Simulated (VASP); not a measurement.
A run of VASP 6.6.1 is set up as follows.

INCAR

```
ALGO = Normal
EDIFF = 1E-7
ENCUT = 520
GGA = PS
ISIF = 2
ISMEAR = 0
ISPIN = 2
LASPH = True
LCHARG = False
LDAU = True
LDAUJ = 0 0 0
LDAUL = 2 -1 -1
LDAUPRINT = 1
LDAUTYPE = 2
LDAUU = 6 0 0
LMAXMIX = 4
LORBIT = 11
LREAL = False
LWAVE = False
MAGMOM = 0.5 0 0
NELM = 60
PREC = Accurate
SIGMA = 0.05
```

The input KPOINTS:

```
k-points
0
Gamma
  6 6 4
```

File POSCAR:

```
TePtSe
1.0
    3.9076679000      0.0000000000      0.0000000000
   -1.9538339500      3.3841396700      0.0000000000
    0.0000000000      0.0000000000      5.3424151500
Pt Se Te
1 1 1
Direct
    0.3333333333      0.6666666667      0.9924856600
    0.6666666667      0.3333333333      0.7548986700
    0.0000000000      0.0000000000      0.2526146700
```

Potentials or basis: VASP PAW PBE potentials, release 64 (Pt, Se, Te).

Launch:

```bash
$ cat potpaw_PBE.64/Pt/POTCAR potpaw_PBE.64/Se/POTCAR potpaw_PBE.64/Te/POTCAR > POTCAR
$ mpirun -np 1 vasp_std > vasp.out
```

Question: What does it give for the net moment?

Answer: 0.00 μB per cell.

Question: Predict the pressure.

Answer: -5.6 GPa.

Question: Predict the largest force.

Answer: 0.294 eV/Å.

Question: Predict the band gap on the k mesh.

Answer: None (metal or under the smearing width).

Forces on the atoms (eV/Å):
```
Pt   0.000  0.000  0.013
Se   0.000  0.000  0.281
Te   0.000  0.000 -0.294
```

Caveat: the PAW data sets were made with another functional, which shifts forces and pressure a little. The state reached can hang on the start; a lower one may exist.

Cost: the PBEsol+U single point behind this (3 atoms in its input) took 36 s of wall time on one MPI rank of AMD EPYC 9R45 (Zen 5). The host was shared with other jobs, which can slow a run.
